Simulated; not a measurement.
**How the functional moves the response of BN (P6_3/mmc) (r²SCAN, LDA and PBEsol)**

```
B N
1.0
     2.50094    0.00000    0.00000
    -1.25047    2.16588    0.00000
     0.00000    0.00000    6.87212
B N
2 2
Direct
  0.33333 0.66667 0.25000
  0.66667 0.33333 0.75000
  0.33333 0.66667 0.75000
  0.66667 0.33333 0.25000
```

This cell (9.31 Å³ an atom) was relaxed by PAW under r²SCAN, and each functional gets its own cell relaxed so. Quantity: harmonic phonons by finite displacements (no LO-TO term; negative means unstable), on a 1×1×1 q mesh.

Runs: (1) r²SCAN, all-electron LAPW, scalar-relativistic; k mesh 10×10×4, fixed occupations, basis error target 1 meV/atom. (2) LDA, all-electron LAPW, scalar-relativistic; k mesh 8×8×4, fixed occupations, basis error target 1 meV/atom. (3) PBEsol, all-electron LAPW, scalar-relativistic; k mesh 10×10×4, fixed occupations, basis error target 1 meV/atom.

Under r²SCAN: highest mode = 1370 cm⁻¹, lowest optical at Γ = 40.4 cm⁻¹.

Task: Which way does LDA move the volume, and by how much?

Result: a = 2.489, c = 6.494 Å, 8.71 Å³ an atom: 6.4 % smaller.

Task: What does LDA give for these quantities?

Result: 

```tsv
quantity	r²SCAN	LDA	change
highest mode	1370 cm⁻¹	1386 cm⁻¹	+1 %
lowest optical at Γ	40.4 cm⁻¹	50.0 cm⁻¹	+24 %
```

Task: Which way does PBEsol move the volume, and by how much?

Result: a = 2.504, c = 7.016 Å, 9.53 Å³ an atom: 2.4 % larger.

Task: What does PBEsol give for these quantities?

Result: 

```tsv
quantity	r²SCAN	PBEsol	change
highest mode	1370 cm⁻¹	1362 cm⁻¹	under 1 %
lowest optical at Γ	40.4 cm⁻¹	33.9 cm⁻¹	-16 %
```

Caveats: no dispersion correction, so the spacing and stiffness between layers or molecules are poor; zone-boundary modes aren't tested.

Wall times, where recorded: LDA phonon run, 2.5 min on one thread of Arm Neoverse V1; PBEsol phonon run, 2.6 min on one thread of Intel Xeon Platinum 8488C (Sapphire Rapids); r2SCAN phonon run, 3.7 min on one thread of Arm Neoverse V2. Launch command: `dft run input.yaml --threads 1 --pin off --max-ram 3072MiB --backend cpu --events-out ev --progress --plain --runs-dir out`. This isn't a like-for-like benchmark. The hosts were shared, so the times are rough. The program was a development build.
